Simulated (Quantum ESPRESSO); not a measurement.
Runs of Quantum ESPRESSO 7.5 on HfS2. Symmetry: P-3m1, No. 164, trigonal system. The conventional cell has a = 3.640 Å, b = 3.640 Å, c = 6.056 Å, α = 90.00°, β = 90.00°, γ = 120.00°. Hf (site symmetry -3m) is surrounded by 6 S at 2.54 Å. S (site symmetry 3m) is surrounded by 3 Hf at 2.54 Å. The cell is a database's computed one.

| level | potentials or basis | k mesh | k mesh of the self-consistent run | form of the LDA | mesh quality | gap on the mesh (eV) |
| --- | --- | --- | --- | --- | --- | --- |
| PBE | PseudoDojo 0.4.1 SR PBE standard | 3 × 3 × 4 | 12 × 12 × 6 | - | coarse | 1.44 |
| LDA | PseudoDojo 0.4.1 SR LDA standard | 3 × 3 × 4 | 12 × 12 × 6 | PW92 | coarse | 1.27 |
| PBE | PseudoDojo 0.4.1 SR PBE standard | 12 × 12 × 8 | 12 × 12 × 8 | - | not flagged | 1.22 |
| PBEsol | PseudoDojo 0.4.1 SR PBEsol standard | 3 × 3 × 4 | 12 × 12 × 6 | - | coarse | (a) |

Alike in all rows: task single point; no spin polarisation; cell as given; cutoff (eV) 789; smearing fixed.

Question: Fill in the values left out.

Answer: (a) 1.35.

Caveats: some runs use coarse meshes; spin-orbit coupling is left out, which moves the levels of the heavy elements; an odd mesh through Γ misses points on the zone boundary, where band edges often lie (some runs).

A k mesh can miss the band edges, and the runs leave out spin-orbit coupling on Hf.

Wall times with 3 atoms in the input: PBEsol single point, 1.9 min; LDA single point, 1.9 min; PBE single point (2 runs), 1.9 to 5 min each. They ran on one thread of Arm Neoverse V2 or Intel Xeon Platinum 8488C (Sapphire Rapids). The times give a sense of scale, and aren't a controlled comparison. The hosts were shared, so the times are rough.
